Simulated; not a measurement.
The system is YS.

```
CELL_PARAMETERS angstrom
0.00000 2.74365 2.74365
2.74365 0.00000 2.74365
2.74365 2.74365 0.00000
ATOMIC_POSITIONS crystal
Y 0.50000 0.50000 0.50000
S 0.00000 0.00000 0.00000
```

Base run:

```yaml
Program: an electronic-structure code
Functional: r2SCAN
Potentials_or_basis: all-electron LAPW, scalar-relativistic
Cutoff: 192 eV
Density_cutoff: 767 eV
Basis_error_allowed: 0.001 eV/atom
k_mesh: 8 × 8 × 8
Occupations: fermi-dirac, width 0.05 eV
Spin: no spin polarisation
```

Its results: pressure 2.3 GPa.

**Question.** The run is repeated on the same cell with these changes: functional from r2SCAN to LDA. What comes out?

**Answer.** Pressure -3.8 GPa.

Not every run made on this cell is shown here.

Cost: of two timed runs behind this (inputs of 2 atoms), the shorter took 8.5 s of wall time and the longer 11 s, on one thread of Arm Neoverse V2. The hosts were shared, and the program was a development build.
